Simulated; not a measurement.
**SrGaSnH: equation of state**

The task here is to estimate one member of a computed series from the others.

Method: DFT LDA, scalar-relativistic.

## The starting structure

Symmetry: P3m1, No. 156, trigonal system. The conventional cell has a = 4.483 Å, b = 4.483 Å, c = 5.191 Å, α = 90.00°, β = 90.00°, γ = 120.00°. Sr (site symmetry 3m) has 3 H at 2.61 Å in its first shell of neighbours. Ga (site symmetry 3m) is surrounded by 1 H at 1.74 Å. Sn (site symmetry 3m) has 3 Ga at 2.70 Å in its first shell of neighbours. H (site symmetry 3m) has 1 Ga at 1.74 Å and 3 Sr at 2.61 Å in its first shell of neighbours.

Structure file:

```
CELL_PARAMETERS angstrom
4.48290 0.00000 0.00000
-2.24145 3.88231 0.00000
0.00000 0.00000 5.19120
ATOMIC_POSITIONS crystal
Sr 0.00000 0.00000 0.00000
Ga 0.66667 0.33333 0.60060
Sn 0.33333 0.66667 0.45210
H 0.66667 0.33333 0.93660
```

The cell is a deposited one (Crystallography Open Database entry 4124022); the temperature and pressure of the measurement aren't taken into account, and nothing was relaxed.

Atoms are numbered in the order of the input: Sr1, Ga2, Sn3, H4.

The first run:

input.yaml reads:

```yaml
crystal:
  lattice:
    - [4.3913885678, 0.0, 0.0]
    - [-2.1956942838, 3.8030540575, 0.0]
    - [0.0, 0.0, 5.0852274076]
  atoms:
    - { symbol: Sr, position: [0.0, 0.0, 0.0] }
    - { symbol: Ga, position: [0.6666666667, 0.3333333333, 0.6006] }
    - { symbol: Sn, position: [0.3333333333, 0.6666666667, 0.4521] }
    - { symbol: H, position: [0.6666666667, 0.3333333333, 0.9366] }
kpoints:
  mp_grid: { grid: [7, 7, 5] }
  band_path:
    path:
      - [0.0, 0.0, 0.0]
      - [0.5, 0.0, 0.0]
      - [0.3333333333, 0.3333333333, 0.0]
      - [0.0, 0.0, 0.0]
      - [0.0, 0.0, 0.5]
      - [0.5, 0.0, 0.5]
      - [0.3333333333, 0.3333333333, 0.5]
      - [0.0, 0.0, 0.5]
      - [0.5, 0.0, 0.5]
    npoints: 5
scf:
  occupations: { method: fermi_dirac, width: 0.03 }
hamiltonian:
  xc: lda
  pseudopotentials: { kind: all_electron, lapw: { basis_error: 0.001 } }
output:
  forces: true
  stress: true
  eigenvalues: true
```

Launch:

```sh
$ dft run input.yaml --threads 1 --pin off --max-ram 4096MiB --backend cpu --events-out ev --progress --plain --runs-dir out
```

Among the steps run: Volume × 0.94, LAPW; Volume × 0.94, PAW; Volume × 0.94, crystal datasets; Volume × 0.98, LAPW; Volume × 0.98, PAW; Volume × 0.98, crystal datasets; Volume × 1.01, LAPW; Volume × 1.01, PAW; Volume × 1.01, crystal datasets; Volume × 1.04, LAPW; Volume × 1.04, PAW; Volume × 1.04, crystal datasets.

One of the session's tables, all rows but one given; the rest of the session is left out.

```
          method  volume (Å³/atom)  pressure (GPa)  gap on the k mesh (eV)  largest force (eV/Å)
            LAPW            21.232           -1.37                    0.54                 0.090
            LAPW            22.135           -3.20                    0.48                 0.068
            LAPW            22.587           -3.96                    0.45                 0.094
            LAPW            22.813           -4.30                    0.44                 0.106
            LAPW            23.490           -5.22                    0.39                 0.148
             PAW            21.232           -1.38                    0.54                 0.089
             PAW            22.135           -3.21                    0.48                 0.068
             PAW            22.587           -3.96                    0.46                 0.094
             PAW            22.813           -4.31                    0.44                 0.107
             PAW            23.490               ?                       ?                     ?
crystal datasets            21.232           -1.37                    0.54                 0.090
crystal datasets            22.135           -3.20                    0.48                 0.068
crystal datasets            22.587           -3.96                    0.45                 0.094
crystal datasets            22.813           -4.30                    0.44                 0.106
crystal datasets            23.490           -5.22                    0.39                 0.148
```

Estimate the missing values for PAW, 23.490.

**Answer.** pressure (GPa): -5.23; gap on the k mesh (eV): 0.39; largest force (eV/Å): 0.149. In the column «pressure (GPa)» it is the lowest.

Caveats from the session: Warnings in the runs' records: gradients without spin orbit, crystal datasets made.

Timing: 15 timed runs behind this (inputs of 4 atoms) took 5.1 to 62 s of wall time each (median 14 s), on one thread of Intel Xeon 6975P-C (Granite Rapids). The hosts were shared, and the program was a development build.
